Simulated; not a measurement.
**Band table of Ag**

```yaml
crystal:
  lattice:
    - [2.92230, 0.00000, 0.00000]
    - [-1.46115, 2.53079, 0.00000]
    - [0.00000, 0.00000, 4.70166]
  atoms:
    - { symbol: Ag, position: [0.33333, 0.66667, 0.25000] }
    - { symbol: Ag, position: [0.66667, 0.33333, 0.75000] }
```

Atom numbers follow the list: Ag1, Ag2.

The cell is the one relaxed in the Materials Project (mp-10597), not relaxed further here; entries there can be hypothetical.

Method: DFT, r2SCAN, all-electron LAPW, scalar-relativistic.

The runs use a Γ-centred 13×13×7 k mesh, Fermi–Dirac smearing of 0.03 eV, basis error target 0.5 meV/atom, no spin polarisation.

Path points, in fractions of the reciprocal vectors: Γ (0.000, 0.000, 0.000), M (0.500, 0.000, 0.000), K (0.333, 0.333, 0.000), A (0.000, 0.000, 0.500), L (0.500, 0.000, 0.500), H (0.333, 0.333, 0.500). Levels in eV from the Fermi level; bands 9 to 21, counted from the lowest band of the run. The gap is zero.

```
# k(1/Å) point b9 b10 b11 b12 b13 b14 b15 b16 b17 b18 b19 b20 b21
0.000 Γ -7.89 -6.70 -5.12 -5.10 -5.10 -4.85 -4.85 -4.57 -4.57 -3.52 -3.52 -0.24 3.70
0.155 - -7.78 -6.64 -5.24 -5.04 -4.99 -4.87 -4.80 -4.62 -4.61 -3.69 -3.50 0.06 3.73
0.310 - -7.47 -6.49 -5.37 -4.95 -4.88 -4.81 -4.79 -4.70 -4.65 -4.04 -3.47 0.83 3.81
0.466 - -7.01 -6.32 -5.45 -5.11 -4.99 -4.82 -4.63 -4.57 -4.43 -4.32 -3.42 1.85 3.98
0.621 - -6.56 -6.27 -5.49 -5.33 -4.97 -4.95 -4.50 -4.31 -4.18 -4.14 -3.38 3.01 4.26
0.776 - -6.44 -6.26 -5.84 -5.07 -4.98 -4.84 -4.64 -3.99 -3.84 -3.50 -3.35 4.27 4.68
0.931 - -6.55 -6.25 -6.10 -5.16 -4.76 -4.73 -4.52 -3.70 -3.56 -3.33 -2.46 4.46 5.55
1.086 - -6.64 -6.28 -6.27 -5.22 -4.79 -4.66 -4.26 -3.50 -3.36 -3.31 -1.11 2.67 6.51
1.241 M -6.68 -6.33 -6.29 -5.25 -4.81 -4.62 -4.17 -3.43 -3.31 -3.29 -0.01 1.38 7.10
1.331 - -6.65 -6.32 -6.27 -5.25 -4.82 -4.62 -4.22 -3.43 -3.32 -3.31 0.05 1.41 7.14
1.421 - -6.58 -6.32 -6.20 -5.26 -4.84 -4.61 -4.35 -3.41 -3.36 -3.34 0.24 1.49 7.28
1.510 - -6.47 -6.31 -6.11 -5.27 -4.87 -4.60 -4.54 -3.45 -3.41 -3.38 0.53 1.63 7.50
1.600 - -6.32 -6.31 -5.99 -5.27 -4.91 -4.74 -4.57 -3.54 -3.42 -3.42 0.91 1.81 7.47
1.689 - -6.31 -6.15 -5.88 -5.26 -4.96 -4.95 -4.52 -3.62 -3.45 -3.45 1.36 2.03 6.35
1.779 - -6.31 -5.98 -5.80 -5.24 -5.14 -5.02 -4.46 -3.68 -3.50 -3.48 1.87 2.30 5.22
1.868 - -6.32 -5.83 -5.76 -5.29 -5.20 -5.08 -4.41 -3.68 -3.56 -3.49 2.43 2.62 4.11
1.958 K -6.32 -5.75 -5.75 -5.36 -5.15 -5.15 -4.38 -3.63 -3.63 -3.50 3.01 3.01 3.06
2.137 - -6.30 -5.87 -5.81 -5.25 -5.24 -5.00 -4.46 -3.81 -3.48 -3.44 1.00 4.03 4.42
2.316 - -6.19 -5.98 -5.88 -5.30 -5.23 -4.83 -4.62 -4.01 -3.45 -3.39 -0.80 5.40 6.01
2.496 - -6.01 -5.98 -5.94 -5.44 -5.26 -4.80 -4.67 -4.23 -3.58 -3.42 -2.29 5.34 5.38
2.675 - -6.17 -6.02 -5.68 -5.65 -5.14 -4.94 -4.51 -4.45 -3.97 -3.41 -3.40 3.82 4.57
2.854 - -6.74 -6.19 -5.60 -5.23 -4.98 -4.97 -4.64 -4.42 -4.36 -4.12 -3.43 2.38 4.10
3.033 - -7.33 -6.42 -5.43 -4.94 -4.83 -4.81 -4.79 -4.79 -4.55 -4.12 -3.46 1.12 3.85
3.212 - -7.75 -6.62 -5.26 -5.02 -4.97 -4.88 -4.78 -4.63 -4.62 -3.74 -3.50 0.16 3.74
3.391 Γ -7.89 -6.70 -5.12 -5.10 -5.10 -4.85 -4.85 -4.57 -4.57 -3.52 -3.52 -0.24 3.70
3.475 - -7.86 -6.69 -5.13 -5.11 -5.11 -4.86 -4.86 -4.55 -4.55 -3.52 -3.52 -0.48 3.99
3.558 - -7.76 -6.67 -5.15 -5.14 -5.14 -4.89 -4.89 -4.48 -4.48 -3.53 -3.53 -1.05 4.72
3.642 - -7.61 -6.63 -5.18 -5.17 -5.17 -4.93 -4.93 -4.38 -4.38 -3.55 -3.55 -1.75 5.68
3.726 - -7.40 -6.59 -5.21 -5.20 -5.20 -4.98 -4.98 -4.28 -4.28 -3.57 -3.57 -2.47 6.76
3.809 - -7.15 -6.54 -5.22 -5.21 -5.21 -5.03 -5.03 -4.16 -4.16 -3.61 -3.61 -3.16 7.92
3.893 - -6.90 -6.50 -5.21 -5.21 -5.18 -5.08 -5.08 -4.04 -4.04 -3.79 -3.67 -3.67 9.14
3.976 - -6.68 -6.49 -5.20 -5.20 -5.13 -5.13 -5.04 -4.34 -3.93 -3.93 -3.74 -3.74 10.38
4.060 A -6.54 -6.54 -5.17 -5.17 -5.17 -5.17 -4.77 -4.77 -3.83 -3.83 -3.83 -3.83 11.62
4.215 - -6.45 -6.45 -5.25 -5.25 -5.13 -5.13 -4.82 -4.82 -3.84 -3.84 -3.70 -3.70 11.70
4.370 - -6.21 -6.21 -5.45 -5.45 -5.00 -5.00 -4.92 -4.92 -3.85 -3.85 -3.40 -3.40 11.93
4.525 - -5.99 -5.99 -5.60 -5.60 -4.94 -4.94 -4.81 -4.81 -3.85 -3.85 -3.00 -3.00 12.27
4.680 - -6.10 -6.10 -5.63 -5.63 -4.67 -4.67 -4.61 -4.61 -3.82 -3.82 -2.50 -2.50 11.09
4.835 - -6.29 -6.29 -5.74 -5.74 -4.47 -4.47 -4.21 -4.21 -3.71 -3.71 -1.80 -1.80 8.97
4.991 - -6.45 -6.45 -5.85 -5.85 -4.41 -4.41 -3.84 -3.84 -3.54 -3.54 -0.87 -0.87 6.98
5.146 - -6.56 -6.56 -5.94 -5.94 -4.40 -4.40 -3.62 -3.62 -3.40 -3.40 0.18 0.18 5.30
5.301 L -6.59 -6.59 -5.96 -5.96 -4.39 -4.39 -3.55 -3.55 -3.34 -3.34 0.76 0.76 4.50
5.391 - -6.57 -6.57 -5.95 -5.95 -4.42 -4.42 -3.57 -3.57 -3.36 -3.36 0.85 0.85 4.52
5.480 - -6.51 -6.51 -5.91 -5.91 -4.50 -4.50 -3.66 -3.66 -3.40 -3.40 1.11 1.11 4.57
5.570 - -6.42 -6.42 -5.84 -5.84 -4.61 -4.61 -3.81 -3.81 -3.41 -3.41 1.49 1.49 4.65
5.659 - -6.31 -6.31 -5.74 -5.74 -4.74 -4.74 -4.00 -4.00 -3.42 -3.42 1.98 1.98 4.76
5.749 - -6.19 -6.19 -5.64 -5.64 -4.87 -4.87 -4.18 -4.18 -3.44 -3.44 2.53 2.53 4.92
5.838 - -6.09 -6.09 -5.56 -5.56 -4.96 -4.96 -4.33 -4.33 -3.45 -3.45 3.13 3.13 5.12
5.928 - -6.01 -6.01 -5.53 -5.53 -4.99 -4.99 -4.43 -4.43 -3.47 -3.47 3.71 3.71 5.38
6.018 H -5.97 -5.97 -5.54 -5.54 -4.99 -4.99 -4.46 -4.46 -3.48 -3.48 4.04 4.04 5.60
6.197 - -6.06 -6.06 -5.50 -5.50 -4.98 -4.98 -4.44 -4.44 -3.43 -3.43 2.71 2.71 6.39
6.376 - -6.15 -6.15 -5.46 -5.46 -4.93 -4.93 -4.51 -4.51 -3.35 -3.35 0.88 0.88 7.78
6.555 - -6.15 -6.15 -5.42 -5.42 -4.99 -4.99 -4.55 -4.55 -3.37 -3.37 -0.73 -0.73 9.45
6.734 - -6.04 -6.04 -5.32 -5.32 -5.25 -5.25 -4.51 -4.51 -3.57 -3.57 -1.96 -1.96 11.42
6.914 - -5.87 -5.87 -5.60 -5.60 -5.17 -5.17 -4.63 -4.63 -3.79 -3.79 -2.76 -2.76 12.50
7.093 - -6.10 -6.10 -5.52 -5.52 -5.02 -5.02 -4.88 -4.88 -3.85 -3.85 -3.29 -3.29 12.03
7.272 - -6.42 -6.42 -5.28 -5.28 -5.11 -5.11 -4.84 -4.84 -3.84 -3.84 -3.67 -3.67 11.73
7.451 A -6.54 -6.54 -5.17 -5.17 -5.17 -5.17 -4.77 -4.77 -3.83 -3.83 -3.83 -3.83 11.62
```

The run behind this (2 atoms in its input) took 29 s of wall time on one thread (processor not recorded). The program was a development build.
